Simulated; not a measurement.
# PdRh (R-3m): notebook

Runs on PdRh. Level: PBEsol. Tasks: single point, equation of state.

Program: an electronic-structure code. These are calculated values, not measurements. Logs are shortened: lines on timing, memory, paths and dates and some standing lists are left out, and cuts for length are marked.

### Step 1. The structure

The structure is trigonal, space group R-3m (No. 166). The conventional cell has a = 2.758 Å, b = 2.758 Å, c = 13.486 Å, α = 90.00°, β = 90.00°, γ = 120.00°. Pd (site symmetry -3m) is surrounded by 6 Rh at 2.75 Å and 6 Pd at 2.76 Å. Around Rh (site symmetry -3m) lie 6 Pd at 2.75 Å and 6 Rh at 2.76 Å.

The cell comes from a database or a generator and needn't be the stable form of this composition.

### Step 2. Single point, PBEsol, 13.92 Å³/atom (volume scaled by 0.94)

input.yaml reads:

```yaml
crystal:
  lattice:
    - [1.3510598284, 0.7800347556, 4.4034805867]
    - [-1.3510598284, 0.7800347556, 4.4034805867]
    - [0.0, -1.5600695113, 4.4034805867]
  atoms:
    - { symbol: Pd, position: [0.0, 0.0, 0.0] }
    - { symbol: Rh, position: [0.5, 0.5, 0.5] }
kpoints:
  mp_grid: { grid: [11, 11, 11] }
scf:
  occupations: { method: fermi_dirac, width: 0.05 }
hamiltonian:
  xc: pbesol
  pseudopotentials: { kind: all_electron, lapw: { basis_error: 0.001 } }
output:
  forces: true
  stress: true
  eigenvalues: true
```

Potentials or basis: all-electron LAPW, scalar-relativistic.

Launch:

```bash
> dft run input.yaml --threads 1 --pin off --max-ram 3072MiB --backend cpu --events-out ev --progress --plain --runs-dir out
```

Log:

```text
Warning: RAYON_NUM_THREADS=1 ignored (pool sized by the plan → 1); use --threads N
LAPW: plane waves up to 8.537 Å⁻¹, error target 1.0e-3 eV per atom; small_component_spin mean_spin; Rh in spheres of 1.347 Å, 27 of its electrons in bands, Dirac shells []; Pd in spheres of 1.351 Å, 28 of its electrons in bands, Dirac shells [] (how accurate: hamiltonian.pseudopotentials.lapw.basis_error, Limitations)
Engine: dft, aarch64-unknown-linux-gnu
Pseudopotentials: kind: all_electron
Pseudopotential: Pd, LAPW, valence charge 28, lapw/all_electron/scalar/gaussian/Pd, Koelling and Harmon's equation, gaussian nucleus
Pseudopotential: Rh, LAPW, valence charge 27, lapw/all_electron/scalar/gaussian/Rh, Koelling and Harmon's equation, gaussian nucleus
Functional definition: PBEsol
  exchange = pbesol_x
  correlation = pbesol_c
Crystal: 2 atoms, lattice volume = 27.844 Å³
Basis set: ecut = 277.6755411288809 eV, 293 PW (Γ), FFT grids on a1−a3, a2−a3, a3, exchange–correlation at level 2
Bands: 33, of which v1, the nominal top of the filled ones, is band 28 counted from 1 (27 counted from 0)
Symmetry: 12 space group operations
Space group: R-3m (ITA 166), of the structure as read, at distance tolerance 3.0e-5 Å
k-points: 146 of 1331
Non-local potential: Pd, projectors of the file, none
Non-local potential: Rh, projectors of the file, none
Initial density: superposition of atomic densities (chi_scale 0.1, normalization cell, long waves kept (reshape's long-wave potential 0.00 eV rms))
Initial wavefunctions: plane waves of lowest kinetic energy (no species holds an atomic orbital)
Functional: x = pbesol(κ = 0.804, μ = 0.12345679012345678), c = pbesol(β = 0.046)
iter 1 solved again at ethr=2.80e-2 eV; its pass at ethr=1.00e-1 eV (dr2=1.54e1 eV) is discarded
SCF iter   1: F=—  HF=-267367.437114 eV  |F-HF|=—  |Δ(HF+E_count)|=         —  Δρ=1.35e-1  dr2=1.54e1  ethr=2.80e-2  ⟨swp⟩=2.0  Hψ=28970  notcnv=0
preconditioner: auto → Kerker (q_TF=auto, 3.056 Å⁻¹)  [metal: Δε(μ)=0.004 eV  Ē_g=10.780 eV  σ=0.050 eV  W_gap=0.02  n_scr=16 (ndim 8)  ℏωp=30.7 eV  f_vac=0.000  D(μ)=2.70/eV (n_scr^D=28)]
SCF iter   2: F=—  HF=-267372.593868 eV  |F-HF|=—  |Δ(HF+E_count)|=    5.16e0  Δρ=1.34e-1  dr2=1.32e1  ethr=2.80e-2  ⟨swp⟩=2.5  Hψ=13427  notcnv=0
SCF iter   3: F=—  HF=-267364.722637 eV  |F-HF|=—  |Δ(HF+E_count)|=    7.87e0  Δρ=5.78e-2  dr2=2.32e0  ethr=2.39e-2  ⟨swp⟩=2.0  Hψ=13286  notcnv=0
SCF iter   4: F=—  HF=-267364.010127 eV  |F-HF|=—  |Δ(HF+E_count)|=   7.13e-1  Δρ=6.25e-2  dr2=3.71e0  ethr=4.21e-3  ⟨swp⟩=2.3  Hψ=13340  notcnv=0
SCF iter   5: F=—  HF=-267363.755055 eV  |F-HF|=—  |Δ(HF+E_count)|=   2.55e-1  Δρ=4.41e-2  dr2=1.83e0  ethr=4.21e-3  ⟨swp⟩=2.0  Hψ=12827  notcnv=0
SCF iter   6: F=—  HF=-267363.542640 eV  |F-HF|=—  |Δ(HF+E_count)|=   2.12e-1  Δρ=1.80e-2  dr2=3.14e-1  ethr=3.33e-3  ⟨swp⟩=2.0  Hψ=13468  notcnv=0
iter 7 solved again at ethr=2.01e-5 eV; its pass at ethr=5.71e-4 eV (dr2=1.10e-2 eV) is discarded
SCF iter   7: F=—  HF=-267363.507734 eV  |F-HF|=—  |Δ(HF+E_count)|=         —  Δρ=3.30e-3  dr2=1.10e-2  ethr=2.01e-5  ⟨swp⟩=2.0  Hψ=24443  notcnv=0
the basis was enlarged: its passes take 566.2 KiB over the memory plan, 1 of 1 planned eigensolver slots
SCF iter   8: F=—  HF=-267363.509972 eV  |F-HF|=—  |Δ(HF+E_count)|=   2.24e-3  Δρ=5.43e-3  dr2=2.96e-2  ethr=2.00e-5  ⟨swp⟩=2.0  Hψ=14089  notcnv=0  recentre
SCF iter   9: F=—  HF=-267363.506893 eV  |F-HF|=—  |Δ(HF+E_count)|=   3.08e-3  Δρ=2.29e-3  dr2=4.21e-3  ethr=2.00e-5  ⟨swp⟩=2.0  Hψ=13921  notcnv=0
SCF iter  10: F=—  HF=-267363.506230 eV  |F-HF|=—  |Δ(HF+E_count)|=   6.63e-4  Δρ=1.04e-3  dr2=8.58e-4  ethr=7.65e-6  ⟨swp⟩=2.0  Hψ=13939  notcnv=0
SCF iter  11: F=—  HF=-267363.506078 eV  |F-HF|=—  |Δ(HF+E_count)|=   1.52e-4  Δρ=1.59e-4  dr2=1.26e-5  ethr=1.56e-6  ⟨swp⟩=2.0  Hψ=14087  notcnv=0
SCF iter  12: F=—  HF=-267363.506076 eV  |F-HF|=—  |Δ(HF+E_count)|=   1.70e-6  Δρ=5.59e-5  dr2=1.85e-6  ethr=2.29e-8  ⟨swp⟩=2.0  Hψ=14087  notcnv=0
SCF iter  13: F=-267363.506076 eV  HF=-267363.506076 eV  |F-HF|=7.83e-8  |Δ(HF+E_count)|=   2.90e-7  Δρ=1.37e-5  dr2=4.86e-8  ethr=3.36e-9  ⟨swp⟩=2.0  Hψ=14087  notcnv=0
SCF 1 converged in 13 iterations: F = -267363.506076 eV  dr2 = 4.86e-8
SCF converged after 13 iterations
Free energy (F): -267363.506076 eV
Harris-Foulkes:  -267363.506076 eV  (|F-HF|=7.83e-8)
Internal energy: -267363.475229 eV  (E = F + TS)
E sigma→0 (E₀):  -267363.490652 eV
Entropy (-TS):   -0.030848 eV (-15.424 meV/atom)
Fermi energy:    23.621653 eV
--- Per-component energies (eV) ---
  E_band       = -5881.454816
  E_kinetic    = 278758.970506
  E_xc         = -7571.291606
  E_electrostatic = -538551.154128  (all electrons and nuclei)
  E_smearing   = -0.030848  (= −TS)
  E_closure    = 0.000000  (closes the sum)
  E_atoms      = -267351.075886  (free atoms, spherical and without spin; not in F)
  Σ components = -267363.506076   (vs F -267363.506076, Δ=0.00e0)
  Basis errors (estimates in eV, not in F): energy 2.0e-4 per atom: plane waves 1.6e-4 (1.1e-4 summed), levels above the bands 3.4e-107, relativity 2.4e-8, radial functions 4.6e-5, core shells 3.0e-7; eigenvalues (radial functions only) 1.3e-6; not estimated: angular momenta, meshes, grids; target (lapw.basis_error) 1.0e-3; muffin-tin radii Rh 1.347 Å, Pd 1.351 Å
--- Forces (eV/Å), atoms counted from 1 ---
  atom   1  Pd     0.00000000    -0.00000000     0.00000000
  atom   2  Rh     0.00000000     0.00000000     0.00000000
  max |Σ_I F_I| component: 5.26e-31 eV/Å
--- Stress (GPa, compression-positive) ---
        1.438925       0.000000      -0.000000
        0.000000       1.438925      -0.000000
       -0.000000      -0.000000       2.425912
  P = ⅓ Tr σ = 1.7679 GPa (17.679 kbar)
--- Band table (eV; the first three rows and the last of 146) ---
  k-point 0: bands = ["-301.2887", "-301.2777", "-301.2777", "-301.2237", "-301.2237", "-273.1336", "-273.1336", "-273.0861", "-273.0722", "-273.0722", "-60.9348", "-54.9180", "-26.7841", "-26.4403", "-26.4403", "-22.7406", "-22.5600", "-22.5600", "15.7013", "17.5882", "20.2519", "20.2519", "20.4710", "20.5246", "20.5246", "22.3440", "22.3440", "23.9243", "23.9243", "24.2772", "31.6831", "39.2438", "39.9190"]
  k-point 1: bands = ["-301.2887", "-301.2777", "-301.2777", "-301.2237", "-301.2237", "-273.1336", "-273.1336", "-273.0861", "-273.0722", "-273.0722", "-60.9310", "-54.9124", "-26.7784", "-26.4713", "-26.4478", "-22.7368", "-22.6037", "-22.5704", "15.9945", "17.8131", "20.0987", "20.3380", "20.4205", "20.5945", "20.6679", "22.1345", "22.3971", "22.6120", "23.8332", "25.8963", "31.6968", "39.5760", "40.2766"]
  k-point 2: bands = ["-301.2887", "-301.2777", "-301.2777", "-301.2237", "-301.2237", "-273.1336", "-273.1336", "-273.0861", "-273.0722", "-273.0722", "-60.9210", "-54.8974", "-26.7634", "-26.5541", "-26.4679", "-22.7266", "-22.7199", "-22.5984", "16.7963", "18.3768", "19.7427", "19.9106", "20.8199", "20.8574", "21.0826", "21.3218", "21.9702", "22.6172", "23.5931", "27.7159", "31.9163", "39.1757", "41.0675"]
  k-point 145: bands = ["-301.2887", "-301.2777", "-301.2777", "-301.2237", "-301.2237", "-273.1336", "-273.1336", "-273.0861", "-273.0722", "-273.0722", "-60.9308", "-54.9129", "-26.7610", "-26.4716", "-26.4475", "-22.7615", "-22.6035", "-22.5710", "17.6493", "17.8210", "19.8493", "20.0601", "20.6376", "20.7193", "21.0004", "21.2621", "21.8976", "22.2570", "23.1121", "23.4192", "38.3058", "39.0250", "41.0024"]
```

Run time: 94 s. Hardware: 1 thread of Arm Neoverse N1, shared host; peak memory 0.63 GiB.

What came out:

- Free energy: -267363.5061 eV
- Pressure: 1.8 GPa
- Band gap on the k mesh: none (metal or under the smearing width)

### Step 3. Single point, PBEsol, 14.22 Å³/atom (volume scaled by 0.96)

Changes to input.yaml since step 2:

```diff
@@ -2,5 +2,5 @@
   lattice:
-    - [1.3510598284, 0.7800347556, 4.4034805867]
-    - [-1.3510598284, 0.7800347556, 4.4034805867]
-    - [0.0, -1.5600695113, 4.4034805867]
+    - [1.3605746477, 0.7855281391, 4.4344920351]
+    - [-1.3605746477, 0.7855281391, 4.4344920351]
+    - [0.0, -1.5710562783, 4.4344920351]
   atoms:
```

Potentials or basis: all-electron LAPW, scalar-relativistic.

Launch:

```bash
> dft run input.yaml --threads 1 --pin off --max-ram 3072MiB --backend cpu --events-out ev --progress --plain --runs-dir out
```

Run time: 94 s. Hardware: 1 thread of Arm Neoverse N1, shared host; peak memory 0.63 GiB.

It converged, with:

| Item | Value |
| --- | --- |
| Free energy | -267363.5029 eV |
| Pressure | -3.3 GPa |
| Band gap on the k mesh | none (metal or under the smearing width) |

### Step 4. Single point, PBEsol, 14.51 Å³/atom (volume scaled by 0.98)

Changes to input.yaml since step 3:

```diff
@@ -2,5 +2,5 @@
   lattice:
-    - [1.3605746477, 0.7855281391, 4.4344920351]
-    - [-1.3605746477, 0.7855281391, 4.4344920351]
-    - [0.0, -1.5710562783, 4.4344920351]
+    - [1.3699582177, 0.7909457458, 4.4650757053]
+    - [-1.3699582177, 0.7909457458, 4.4650757053]
+    - [0.0, -1.5818914915, 4.4650757053]
   atoms:
```

Launch:

```bash
> dft run input.yaml --threads 1 --pin off --max-ram 3072MiB --backend cpu --events-out ev --progress --plain --runs-dir out
```

Run time: 93 s. Hardware: 1 thread of Arm Neoverse N1, shared host; peak memory 0.63 GiB.

It converged, with:

```
Free energy            : -267363.4821 eV
Pressure               : -7.8 GPa
Band gap on the k mesh : none (metal or under the smearing width)
```

### Step 5. Single point, PBEsol, 14.81 Å³/atom

Changes to input.yaml since step 4:

```diff
@@ -2,5 +2,5 @@
   lattice:
-    - [1.3699582177, 0.7909457458, 4.4650757053]
-    - [-1.3699582177, 0.7909457458, 4.4650757053]
-    - [0.0, -1.5818914915, 4.4650757053]
+    - [1.3792149729, 0.7962901359, 4.4952460509]
+    - [-1.3792149729, 0.7962901359, 4.4952460509]
+    - [0.0, -1.5925802718, 4.4952460509]
   atoms:
```

Launch:

```bash
> dft run input.yaml --threads 1 --pin off --max-ram 3072MiB --backend cpu --events-out ev --progress --plain --runs-dir out
```

Wall time 92 s (1 thread of Arm Neoverse N1, shared host); peak memory 0.63 GiB.

The run converged. Its results:

```
Free energy            : -267363.4458 eV
Pressure               : -11.7 GPa
Band gap on the k mesh : none (metal or under the smearing width)
```

### Step 6. Single point, PBEsol, 15.11 Å³/atom (volume scaled by 1.02)

Changes to input.yaml since step 5:

```diff
@@ -2,5 +2,5 @@
   lattice:
-    - [1.3792149729, 0.7962901359, 4.4952460509]
-    - [-1.3792149729, 0.7962901359, 4.4952460509]
-    - [0.0, -1.5925802718, 4.4952460509]
+    - [1.3883491131, 0.8015637342, 4.5250167599]
+    - [-1.3883491131, 0.8015637342, 4.5250167599]
+    - [0.0, -1.6031274684, 4.5250167599]
   atoms:
```

Potentials or basis: all-electron LAPW, scalar-relativistic.

Launch:

```bash
> dft run input.yaml --threads 1 --pin off --max-ram 3072MiB --backend cpu --events-out ev --progress --plain --runs-dir out
```

Wall time 94 s (1 thread of Arm Neoverse N1, shared host); peak memory 0.62 GiB.

Results (log left out):

```
Free energy            : -267363.3959 eV
Pressure               : -15.2 GPa
Band gap on the k mesh : none (metal or under the smearing width)
```

### Step 7. Single point, PBEsol, 15.40 Å³/atom (volume scaled by 1.04)

Changes to input.yaml since step 6:

```diff
@@ -2,5 +2,5 @@
   lattice:
-    - [1.3883491131, 0.8015637342, 4.5250167599]
-    - [-1.3883491131, 0.8015637342, 4.5250167599]
-    - [0.0, -1.6031274684, 4.5250167599]
+    - [1.3973646197, 0.8067688394, 4.554400809]
+    - [-1.3973646197, 0.8067688394, 4.554400809]
+    - [0.0, -1.6135376787, 4.554400809]
   atoms:
```

Launch:

```bash
> dft run input.yaml --threads 1 --pin off --max-ram 3072MiB --backend cpu --events-out ev --progress --plain --runs-dir out
```

Wall time 99 s (1 thread of Arm Neoverse N1, shared host); peak memory 0.62 GiB.

Results (log left out):

- Free energy: -267363.3343 eV
- Pressure: -18.1 GPa
- Band gap on the k mesh: none (metal or under the smearing width)

### Step 8. Single point, PBEsol, 15.70 Å³/atom (volume scaled by 1.06)

Changes to input.yaml since step 7:

```diff
@@ -2,5 +2,5 @@
   lattice:
-    - [1.3973646197, 0.8067688394, 4.554400809]
-    - [-1.3973646197, 0.8067688394, 4.554400809]
-    - [0.0, -1.6135376787, 4.554400809]
+    - [1.4062652712, 0.8119076329, 4.5834105134]
+    - [-1.4062652712, 0.8119076329, 4.5834105134]
+    - [0.0, -1.6238152659, 4.5834105134]
   atoms:
```

Launch:

```bash
> dft run input.yaml --threads 1 --pin off --max-ram 3072MiB --backend cpu --events-out ev --progress --plain --runs-dir out
```

Run time: 98 s. Hardware: 1 thread of Arm Neoverse N1, shared host; peak memory 0.62 GiB.

It converged, with:

- Free energy: -267363.2624 eV
- Pressure: -20.7 GPa
- Band gap on the k mesh: none (metal or under the smearing width)

### Step 9. Equation of state, PBEsol

Potentials or basis: all-electron LAPW, scalar-relativistic.

No new run: the results of the series are fitted here.

What came out:

```yaml
Equilibrium_volume: 14.02 Å³/atom
Bulk_modulus_at_fixed_shape_and_positions: 248 GPa
Pressure_derivative_of_the_bulk_modulus: 5.3
```

Energy against volume, from the lowest point:
| volume (Å³/atom) | energy (meV/atom) |
| --- | --- |
| 13.922 | 0.00 |
| 14.218 | 1.56 |
| 14.515 | 11.98 |
| 14.811 | 30.14 |
| 15.107 | 55.07 |
| 15.403 | 85.90 |
| 15.699 | 121.86 |

Caveat: the cell was scaled at fixed shape and fractional positions, which overstates the stiffness of a crystal with free parameters, most of all of layers and chains.
